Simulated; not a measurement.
Write the native input for the program that does the following.

```
Task                : single point
Functional          : PBEsol
Potentials or basis : all-electron LAPW, scalar-relativistic
Cutoff              : 299 eV (chosen from the basis error)
Basis error allowed : 0.001 eV/atom
k mesh              : 9 × 9 × 9
Occupations         : fermi-dirac, width 0.05 eV
Spin                : collinear spin, ferromagnetic start
Starting moments    : [1.0, 1.0] μB
```

TiNi:

```
Ni Ti
1.0
     2.98807    0.00000    0.00000
     0.00000    2.98807    0.00000
     0.00000    0.00000    2.98807
Ni Ti
1 1
Direct
  0.98114 0.00126 0.98664
  0.50187 0.49515 0.50955
```

The cell comes from a database or a generator and needn't be the stable form of this composition.

The cell isn't the ideal one: atoms moved at random, drawn with an rms of 0.05 Å.

The input as run:

input.yaml

```yaml
crystal:
  lattice:
    - [2.98806613, 0.0, 0.0]
    - [0.0, 2.98806613, 0.0]
    - [0.0, 0.0, 2.98806613]
  atoms:
    - { symbol: Ni, position: [-0.018865, 0.00126, -0.013362], spin: 1.0 }
    - { symbol: Ti, position: [0.501871, 0.495151, 0.509553], spin: 1.0 }
kpoints:
  mp_grid: { grid: [9, 9, 9] }
scf:
  occupations: { method: fermi_dirac, width: 0.05 }
hamiltonian:
  xc: pbesol
  pseudopotentials: { kind: all_electron, lapw: { basis_error: 0.001 } }
magnetization:
  spin_polarized: true
output:
  forces: true
  stress: true
  eigenvalues: true
  populations: true
```

Potentials or basis: all-electron LAPW, scalar-relativistic.

The run is started by

```console
$ dft run input.yaml --threads 2 --pin off --max-ram 6144MiB --backend cpu --events-out ev --progress --plain --runs-dir out
```

It gave:

| Property | Result |
| --- | --- |
| Pressure | -2.7 GPa |
| Largest force | 0.380 eV/Å |
| Band gap on the k mesh | none (metal or under the smearing width) |
| Net moment | 0.00 μB per cell |
| Absolute moment | 0.00 μB per cell |

Caveat: the starting moments weren't kept.

It took 2.4 min on 2 threads of Arm Neoverse V2, on a shared host, peak memory 1.2 GiB.
